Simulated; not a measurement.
Input of a run:

File input.yaml:

```yaml
crystal:
  lattice:
    - [2.7541809127, 0.0, 0.0]
    - [0.0, 2.7541809127, 0.0]
    - [0.0, 0.0, 3.214]
  atoms:
    - { symbol: Zn, position: [0.5, 0.5, 0.5] }
    - { symbol: Ni, position: [0.0, 0.0, 0.0], spin: 0.999, spin_axis: [0.57735, 0.57735, 0.57735] }
kpoints:
  mp_grid: { grid: [8, 8, 6] }
scf:
  occupations: { method: fermi_dirac, width: 0.05 }
hamiltonian:
  xc: pbe
  pseudopotentials: { kind: all_electron, lapw: { basis_error: 0.002 } }
  hubbard:
    sites: [{ species: Ni, l: d, u_eff: 2 }]
    double_counting: fll
    projectors: ortho-atomic
magnetization:
  noncollinear: true
output:
  forces: true
  stress: true
  hubbard: {}
relax:
  f_tol: 0.01
  max_steps: 60
  cell: {}
```

Potentials or basis: all-electron LAPW, scalar-relativistic.

Run with:

```bash
$ dft run input.yaml --threads 2 --pin off --max-ram 6144MiB --backend cpu --events-out ev --progress --plain --runs-dir out
```

(1) What does it give for the relaxed volume?

(2) Estimate the relaxed cell.

(3) Estimate the band gap on the k mesh.

Results:

(1) 12.02 Å³/atom.

(2) a = 2.714 Å, b = 2.714 Å, c = 3.263 Å, α = 90.00°, β = 90.00°, γ = 90.00°.

(3) none (metal or under the smearing width).

Caveat: the magnetic state may not be the lowest; the U is typed as a test and isn't derived for this compound; the starting moments weren't kept.

Time and hardware: the PBE+U cell relaxation behind this (2 atoms in its input) took 2.8 min (wall time) on 2 threads of Intel Xeon 6975P-C (Granite Rapids), with a peak memory of 1 GiB. The host was shared with other jobs. The program was a development build.
